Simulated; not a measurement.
**TlCl at 13 GPa: from Born charge to LO–TO splitting and polaron coupling**

These are results of DFT PBEsol, scalar-relativistic, plane waves, PAW, not measurements. Plane waves to 420 eV; Γ-centred k mesh 8×8×8; fixed occupations. No spin polarisation. Phonons by linear response, acoustic sum rule imposed.

The cell, relaxed at 13 GPa:
```
Tl Cl
1.0
     0.00000    2.88517    2.88517
     2.88517    0.00000    2.88517
     2.88517    2.88517    0.00000
Tl Cl
1 1
Direct
  0.00000 0.00000 0.00000
  0.50000 0.50000 0.50000
```

Spin–orbit coupling is left out, which matters for heavy elements. Other phases may be more stable at this pressure. The run warned that the force constants aren't converged on this k mesh, so the frequencies and all that is formed from them are rough. The bands were filled as in an insulator; under compression the gap may have closed between mesh points.

Linear response gives ν_TO = 159.4 cm⁻¹, Born charges ±2.107 e (positive on Tl) and ε∞ = 8.138. The primitive cell holds 48.033 Å³, and the masses are 204.380 and 35.450 amu.

Problem. Find ν_LO and the static dielectric constant.

Solution. The long-wave field adds a restoring force: ω_LO² − ω_TO² = Z*²e²/(ε_vac ε∞ μV). In these units ν_LO² − ν_TO² = 4.92064×10⁷ Z*²/(μ V ε∞) cm⁻², with μ = m₁m₂/(m₁ + m₂) = 30.210 amu: 18500 cm⁻². So ν_LO = √(159.4² + 18500) = 209.6 cm⁻¹, and the run gives 209.6. Lyddane–Sachs–Teller then gives ε0 = ε∞ (ν_LO/ν_TO)² = 14.06, against 14.06 in the run (it forms both from the same three quantities, so the match checks the arithmetic only). Between ν_TO and ν_LO the dielectric function is negative and an undamped crystal reflects fully: a reststrahlen band from 47.7 to 62.7 μm.

Problem. What do the Clausius–Mossotti polarisability and the Szigeti charge come to?

Solution. With the Lorentz local field, α = (3V/4π)(ε∞ − 1)/(ε∞ + 2) = 8.07 Å³ for the pair, and e_S = 3Z*/(ε∞ + 2) = 0.62 e. The Born charge includes the electrons' response to the dipole's own local field, and e_S takes that enhancement out. The Lorentz field assumes point-like polarisable ions, a poor picture once ε∞ is this large, since the electron clouds then overlap or are shared, so both numbers are formal here.

Problem. How strongly does a slow electron couple to the LO mode?

Solution. For one isotropic parabolic band, Fröhlich's constant is α_F = (1/ε∞ − 1/ε0) √(m* Ry/ħω_LO), with Ry = 13.606 eV, ħω_LO = 26.0 meV and m* in free-electron masses: α_F = 0.0518 × 22.88 × √m* = 1.18 √m*. The band mass isn't part of this run; for m* = 0.1, 0.3 and 1 it gives 0.37, 0.65, 1.18. In weak coupling the polaron lies α_F ħω_LO below the band edge (17 meV at m* = 0.3) with a mass m*(1 + α_F/6); past α_F of about 5 or 6 that expansion fails. A semilocal functional's ε∞ tends to be too large, which taken alone lowers α_F.

This rock-salt form isn't the usual stable structure of the compound at low pressure.

The PBEsol phonon run behind this took 27 s of wall time on one thread (processor not recorded). The program was a development build.
